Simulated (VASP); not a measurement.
LuAs:

```
CELL_PARAMETERS angstrom
0.00000 2.83819 2.83819
2.83819 0.00000 2.83819
2.83819 2.83819 0.00000
ATOMIC_POSITIONS crystal
Lu 0.50000 0.50000 0.50000
As 0.00000 0.00000 0.00000
```

The cell is a database's computed one.

| Property | Result |
| --- | --- |
| Program | VASP 6.6.1 |
| Task | relaxation of cell and atoms |
| Functional | vdW-DF2 |
| Potentials or basis | VASP PAW PBE potentials, release 64 (Lu, As) |
| Cutoff | 600 eV |
| k mesh | 8 × 8 × 8 |
| Occupations | fermi-dirac, width 0.05 eV |
| Spin | no spin polarisation |

At the start: pressure 7.4 GPa; volume 22.86 Å³/atom.

Problem. Where does the relaxation end?

Solution. Over 3 steps the energy falls by 46.1 meV/atom and the volume is 25.00 Å³/atom (+9.3 %); space group Fm-3m (No. 225, to 0.05 Å).

Step by step:
| step | energy change (eV) | largest force (eV/Å) | pressure (GPa) | volume (Å³) |
| --- | --- | --- | --- | --- |
| 1 | 0.0000 | 0.0000 | 7.44 | 45.73 |
| 2 | -0.0543 | 0.0000 | -3.52 | 53.12 |
| 3 | -0.0921 | 0.0000 | 0.11 | 50.00 |

Final structure:
```cif
data_structure
_symmetry_space_group_name_H-M 'P 1'
_symmetry_Int_Tables_number 1
_cell_length_a 4.1351
_cell_length_b 4.1351
_cell_length_c 4.1351
_cell_angle_alpha 60.000
_cell_angle_beta 60.000
_cell_angle_gamma 60.000
_cell_volume 50.00
loop_
_atom_site_label
_atom_site_type_symbol
_atom_site_fract_x
_atom_site_fract_y
_atom_site_fract_z
_atom_site_occupancy
Lu1 Lu 0.50000 0.50000 0.50000 1
As1 As 0.00000 0.00000 0.00000 1
```

Caveat: the PAW data sets were made with another functional, which shifts forces and pressure a little.

Cost: the vdW-DF2 cell relaxation behind this (2 atoms in its input) needed 2.2 min of wall time on one MPI rank of AMD EPYC 9R45 (Zen 5). Launch command: `mpirun -np 1 vasp_std > vasp.out`. The host was shared, so the time is rough.
